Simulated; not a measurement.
# SnP: a jump of H

These are results of DFT PBE, scalar-relativistic, plane waves, PAW, not measurements. (420 eV cutoff, 4×4×4 k-mesh, Gaussian smearing of 0.10 eV, no spin polarisation)

Host crystal, relaxed:

```
Sn P
1.0
    -1.93289    1.93289    3.05221
     1.93289   -1.93289    3.05221
     1.93289    1.93289   -3.05221
Sn P
1 1
Direct
  0.99817 0.99817 0.00000
  0.42983 0.42983 0.00000
```

In a supercell of 16 host sites, interstitial H hops to an equivalent place, moving 3.87 Å between the relaxed ends. Climbing-image nudged elastic band at fixed cell with images 0 (start) to 6 (end), the path measured over all atoms, converged to 0.05 eV/Å; the order of the saddle wasn't checked, and the small cell leaves errors of about a tenth of an eV. Zero-point motion and tunnelling, which matter for H, are left out.

Supercell rows in host cell vectors: 2 0 2; 0 2 2; -2 -2 -2. H was set at (0.150, 0.700, 0.450) of the host cell.

At the relaxed start H has 1 P at 1.46 Å, 1 Sn at 2.17 Å, 2 Sn at 3.13 Å, 2 Sn at 3.14 Å.

A cell with an odd number of electrons and no spin polarisation is a metal by construction and may be lower with spin.

**Question.** What barrier does the band give, and what surrounds the atom at the top?

**Answer.** 0.72 eV at image 3, where H has 2 P at 1.77 Å, 2 Sn at 2.38 Å, 2 Sn at 2.84 Å, 2 P at 3.19 Å.

Cost: 1 run of about 47 core-minutes, on Intel Xeon Platinum 8488C (Sapphire Rapids) (shared hosts).